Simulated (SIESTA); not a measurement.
## Ta2C under changes of volume

One of the cells (14.050 Å³/atom); the others are scaled copies at fixed shape and fractional positions:

```
Ta C
1.0
     3.12647    0.00000    0.00000
    -1.56323    2.70760    0.00000
     0.00000    0.00000    4.97916
Ta C
2 1
Direct
  0.66667 0.33333 0.74799
  0.33333 0.66667 0.25201
  0.00000 0.00000 0.00000
```

- Program: SIESTA 5.4.2
- Functional: PBE
- Potentials or basis: PseudoDojo 0.4 standard (PBE files)
- Basis: DZP (energy shift 0.002 Ry)
- Grid cutoff: 800 Ry
- Energy shift: 0.002 Ry
- k mesh: 10 × 10 × 6
- Occupations: fermi-dirac, width 0.05 eV
- Spin: no spin polarisation

```tsv
volume (Å³/atom)	energy over the lowest point (meV/atom)	pressure (GPa)	largest force (eV/Å)
12.948	83.77	26.5	1.128
13.223	?	?	?
13.499	19.01	11.7	0.716
14.050	0.00	-0.2	0.355
14.325	4.96	-5.4	0.201
14.601	18.50	-10.1	0.058
```

Task: What does the run at 13.223 Å³/atom give?

Result: Energy over the lowest point 45.04 meV/atom; pressure 18.7 GPa; largest force 0.904 eV/Å.

Worked out: A Birch-Murnaghan fit of order 3 (a polynomial in V^(-2/3)) to the other rows has its minimum at 14.04 Å³/atom with B0 = V·E''(V) = 279 GPa and B' = 4.0 at fixed shape and positions, which overstates the stiffness. It gives 45.15 meV/atom at 13.223 Å³/atom, against the run's 45.04, and -dE/dV = 18.7 GPa, against 18.7.

Energies are extrapolated to zero smearing.

Caveats: semicore shells carry a single zeta, which can move pressures by several GPa and volumes by a few percent; the basis of atomic orbitals isn't converged, which shifts pressures, moduli and gaps; forces of over 1 eV/Å show positions far from the minimum, so gaps and moduli don't describe the material at rest (some runs).

Timing: 6 timed runs behind this (PBE single point; inputs of 3 atoms) took 90 s to 1.9 min of wall time each (median 1.7 min), on one thread of Arm Neoverse V2. Launch command of the longest: `siesta < Ta2C.fdf > Ta2C.out 2>&1`. The hosts were shared with other jobs.
